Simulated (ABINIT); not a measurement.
TiPd, 2 atoms in the cell. It takes space group Pm-3m (No. 221, cubic). Conventional cell: a = 3.180 Å, b = 3.180 Å, c = 3.180 Å, α = 90.00°, β = 90.00°, γ = 90.00°. Pd (site symmetry m-3m) has 8 Ti at 2.75 Å as nearest neighbours. Around Ti (site symmetry m-3m) lie 8 Pd at 2.75 Å. 

```yaml
Program: ABINIT 10.8.3 (patched build)
Task: relaxation of cell and atoms
Functional: PBE
Potentials_or_basis: JTH PAW PBE v2.0
Cutoff: 599 eV
k_mesh: 6 × 6 × 6
Occupations: fermi-dirac, width 0.05 eV
Spin: no spin polarisation
Cell_freedom_optcell: 2
Optimiser_ionmov: 2
Cutoff_smearing_ecutsm_Ha: 0.5
Force_stop_Ha/bohr: 2e-05
Fine-grid_cutoff: 1197.3 eV
```

Potentials or basis: JTH PAW PBE v2.0.

Run with:

```console
$ abinit run.abi > log 2>&1
```

Hardware: 1 thread of Arm Neoverse V1 (shared host).

Task: How long does it take, and how much memory?

Result: Run time: 100 s on 1 thread of Arm Neoverse V1 (shared host), peak memory 0.13 GiB. Counts: scf iterations 74, mpi ranks 1, k points 20, bands 19, plane waves 1368, ion steps 3.
